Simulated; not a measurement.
The system is CdSe (Cadmoselite).

```
CELL_PARAMETERS angstrom
4.30000 0.00000 0.00000
-2.15000 3.72391 0.00000
0.00000 0.00000 7.02000
ATOMIC_POSITIONS crystal
Cd 0.66667 0.33333 0.50000
Cd 0.33333 0.66667 0.00000
Se 0.66667 0.33333 0.88500
Se 0.33333 0.66667 0.38500
```

Base run:

| Item | Value |
| --- | --- |
| Program | unnamed code |
| Functional | PBEsol |
| Potentials or basis | all-electron LAPW, inner shells corrected to Dirac's equation |
| Cutoff | 257 eV |
| Density cutoff | 1029 eV |
| Basis error allowed | 0.002 eV/atom |
| k mesh | 7 × 7 × 4 |
| Occupations | fermi-dirac, width 0.05 eV |
| Spin | no spin polarisation |

Its results: band gap on the k mesh 0.58 eV, direct; pressure 0.2 GPa; largest force 0.265 eV/Å.

**Question.** After a change of settings the same cell gave: band gap on the k mesh 1.30 eV, direct; pressure 2.1 GPa; largest force 0.312 eV/Å. Which change was it?
A. potentials or basis from all-electron LAPW, inner shells corrected to Dirac's equation to all-electron LAPW, non-relativistic
B. potentials or basis from all-electron LAPW, inner shells corrected to Dirac's equation to all-electron LAPW, scalar-relativistic; basis error allowed from 0.002 eV/atom to 0.001 eV/atom
C. functional from PBEsol to LDA; potentials or basis from all-electron LAPW, inner shells corrected to Dirac's equation to all-electron LAPW, scalar-relativistic
D. potentials or basis from all-electron LAPW, inner shells corrected to Dirac's equation to all-electron PAW datasets made for the crystal

**Answer.** A.

Caveats: relativity is left out, which matters for the heavier elements (some runs).

Not every run made on this cell is shown here.

Timing: 8 timed runs behind this (inputs of 4 atoms) took 28 to 97 s of wall time each (median 67 s), on 2 threads of various AMD EPYC, Arm Neoverse and Intel Xeon processors. Of these: PBEsol single point, 51 s; PBEsol band structure (4 runs), 28 to 72 s each; LDA band structure, 66 s. Each time covers all that its run computed. The hosts were shared with other jobs. The program was a development build.
